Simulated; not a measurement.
The guess for MgSe was made by a generator: random cell by space group and Wyckoff sites (Pmmn, No. 59). Its size is a rough estimate.

```
CELL_PARAMETERS angstrom
3.81099 0.00000 0.00000
0.00000 4.13498 0.00000
0.00000 0.00000 6.66685
ATOMIC_POSITIONS crystal
Mg 0.50000 0.50000 0.77909
Mg 0.00000 0.00000 0.22091
Se 0.00000 0.50000 0.30798
Se 0.50000 0.00000 0.69202
```

Computed with DFT PBE, scalar-relativistic, plane waves, PAW. Cutoff 420 eV, Gaussian smearing, Γ-centred meshes. Cell and atoms relax first on a coarse mesh and then on a converged one. In between, the cell is made exact in the group found at 0.06 Å. The steps can't lower the symmetry of their start. No spin polarisation.

A guess keeps its type if space group and coordination stay and the shape of the cell changes little (axis ratios within about 15 %, angles within 6°); the volume may change.

Task: Does it keep its structure type, or change into something else?

Result: It doesn't keep its type. The symmetry stays Pmmn (No. 59). The volume per atom shrinks by 5.8 %, from 26.3 to 24.8 Å³. The shortest distance goes from 2.15 Å (Mg–Se) to 2.63 Å (Mg–Se). Counting neighbours within 15 % of an atom's shortest distance, the start has Mg 2, Se 2 and the end Mg 4, Se 4. In detail, at the end Mg is surrounded by 4 Se at 2.63 Å; around Se lie 4 Mg at 2.63 Å.

```cif
data_structure
_symmetry_space_group_name_H-M 'Pmmn:1'
_symmetry_Int_Tables_number 59
_cell_length_a 4.4567
_cell_length_b 4.8227
_cell_length_c 4.6061
_cell_angle_alpha 90.000
_cell_angle_beta 90.000
_cell_angle_gamma 90.000
_cell_volume 99.00
loop_
_atom_site_label
_atom_site_type_symbol
_atom_site_symmetry_multiplicity
_atom_site_Wyckoff_symbol
_atom_site_fract_x
_atom_site_fract_y
_atom_site_fract_z
_atom_site_occupancy
Mg1 Mg 2 a 0.50000 0.50000 0.96184 1
Se1 Se 2 b 0.00000 0.50000 0.26660 1
```

The last run used a 6×6×6 mesh for its 4-atom cell and Gaussian smearing of 0.02 eV. Weakly bound directions are ill-defined at this level, which has no dispersion term. Symmetry constrained the relaxation, so the result can be a saddle point. Another cell of MgSe relaxed alike, in P6_3mc (a Materials Project cell), lies 133 meV/atom lower, so this cell isn't the stable form at this level.

Wall-clock times with 4 atoms in the input, where recorded: PBE single point, 2.5 s; PBE cell relaxation (3 runs), 11 to 39 s each. They ran on one thread of AMD EPYC 9B14 (Zen 4). Launch command: `dft run input.yaml --threads 1 --pin off --max-ram 2560MiB --backend cpu --events-out ev --progress --plain --runs-dir out`. This isn't a like-for-like benchmark. The hosts were shared, so the times are rough. The program was a development build.
